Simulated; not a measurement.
# InTe(100) (Pm-3m bulk, slab 12 Å thick): simulated STM, part 2 of 2

Aim: relax InTe(100) (Pm-3m bulk, slab 12 Å thick), then simulate its STM images at several biases.

DFT PBE, scalar-relativistic, plane waves, PAW.

**4. Simulated images**

Images follow the Tersoff–Hamann model: the current is the local density of the sample's states between the Fermi level and the bias, at the tip's centre.

Images at several biases, each described by its contrast.

```json
{"bias": "−2.00 V", "height (Å)": "2.5", "bright/dark": "4.9", "brightest over": "top In atoms"}
{"bias": "−1.00 V", "height (Å)": "2.5", "bright/dark": "3.9", "brightest over": "top In atoms"}
{"bias": "−0.50 V", "height (Å)": "2.5", "bright/dark": "3.5", "brightest over": "top In atoms"}
{"bias": "−0.25 V", "height (Å)": "2.5", "bright/dark": "2.2", "brightest over": "top In atoms"}
{"bias": "+0.25 V", "height (Å)": "2.5", "bright/dark": "2.1", "brightest over": "top In atoms"}
{"bias": "+0.50 V", "height (Å)": "2.5", "bright/dark": "2.5", "brightest over": "top In atoms"}
{"bias": "+1.00 V", "height (Å)": "2.5", "bright/dark": "2", "brightest over": "top In atoms"}
{"bias": "+1.50 V", "height (Å)": "2.5", "bright/dark": "1.4", "brightest over": "hollow sites"}
```

The slab has states at the Fermi level, though not all of them need reach the top face. Its work function (top face) is 3.96 eV.

Constant-current image at a set point of 1.1 × 10⁻⁴ e/Å³, bias −0.25 V (filled states), over one surface cell. Columns run along a, rows up along b; exposed atoms at In (0.00, 0.00), Te (0.50, 0.50).

Ten even steps from '0' (0.00 pm) to '9' (41.95 pm):
```
999887654445678899
999876554445567899
888776543334567788
887765433333456778
776654332223345667
665543221112234556
555433210001233455
444332100000123344
444332100000123344
444332100000123344
555433210001233455
665543221112234556
776654332223345667
887765433333456778
888776543334567788
999876554445567899
999887654445678899
999887654445678899
```

The brightest spots lie over the top In atoms; the darkest points are over the Te atoms about 2.0 Å below the slab's top atoms. The corrugation is 42 pm at a mean tip height of 2.5 Å.

Constant-current image at a set point of 2.9 × 10⁻⁶ e/Å³, bias +0.25 V (empty states), over one surface cell. Columns run along a, rows up along b; exposed atoms at In (0.00, 0.00), Te (0.50, 0.50).

Ten even steps from ' ' (0.00 pm) to '@' (7.68 pm):
```
@@@@@@%%####**++++==++++**####%%@@@@
@@@@%%%%##**++++======++++**##%%%%@@
%%%%%%##**++++====--====++++**##%%%%
%%####****++==----------==++****####
####**++++==--::::::::::--==++++**##
****++++==--::..........::--==++++**
++++++==--::....      ....::--==++++
++++====--::..          ..::--====++
++====----::..          ..::----====
++++====--::..          ..::--====++
++++++==--::....      ....::--==++++
****++++==--::..........::--==++++**
####**++++==--::::::::::--==++++**##
%%####****++==----------==++****####
%%%%%%##**++++====--====++++**##%%%%
@@@@%%%%##**++++======++++**##%%%%@@
@@@@@@%%####**++++==++++**####%%@@@@
@@@@@@%%%%##**++++++++++**##%%%%@@@@
```

The brightest spots lie over the top In atoms; the darkest points are over the Te atoms about 2.0 Å below the slab's top atoms. The corrugation is 8 pm at a mean tip height of 4.5 Å. So weak a contrast depends on the k-mesh and on the tip.

**5. More from the same densities**

Decay of the current with height.

Near 4 Å the plane average falls as exp(−1.96 z/Å), a factor of 7.1 per ångström, which gives an apparent barrier of 3.7 eV (0.952 eV Å² times the slope squared). The vacuum level lies 3.96 eV above zero bias. The two are close, as expected where zone-centre states near the Fermi level carry the current.

Shares of each window's states by atomic plane (%), top plane first:

```
  window (eV)  states  1 In  2 Te  3 In  4 Te  5 In  6 Te  7 In
     -2 to -1    4.72    13    20    11    17    10    16    12
   -1 to -0.5    1.67     9    21    11    21     9    18    10
-0.5 to -0.25    1.04     7    16    11    23    12    22    10
  -0.25 to +0    0.82     7    15    11    24    13    19    11
  +0 to +0.25    0.92     8    24    12    27    11    10     8
+0.25 to +0.5    0.88    11    18    12    25    11    12    11
   +0.5 to +1    1.45    11    15    12    22    14    11    14
   +1 to +1.5    1.73    32    14    10     7    10    11    17
```

**6. Summary of results**

This closing draws on all 2 parts.

| quantity | value |
| --- | --- |
| work function, top face | 3.96 eV |
| gap of the slab on its mesh | none (metal) |
| corrugation at −0.25 V, tip 2.5 Å up | 42 pm |
| corrugation at +0.25 V, tip 4.5 Å up | 8 pm |

**Reading.** At −0.25 V the brightest spots lie over the top In atoms; the darkest points are over the Te atoms about 2.0 Å below the slab's top atoms. At +0.25 V the brightest spots lie over the top In atoms; the darkest points are over the Te atoms about 2.0 Å below the slab's top atoms. A real tip's own states and forces would change the contrast.

Timing: of two timed runs behind this (inputs of 7 atoms), the shorter took 1.8 min of wall time and the longer 3.3 min, on one thread of Intel Xeon Platinum 8259CL (Skylake/Cascade Lake). For example: PBE relaxation, 3.3 min. Launch command: `dft run input.yaml --threads 1 --pin off --max-ram 2211MiB --backend cpu --events-out ev --progress --plain --runs-dir out`. The hosts were shared, and the program was a development build.
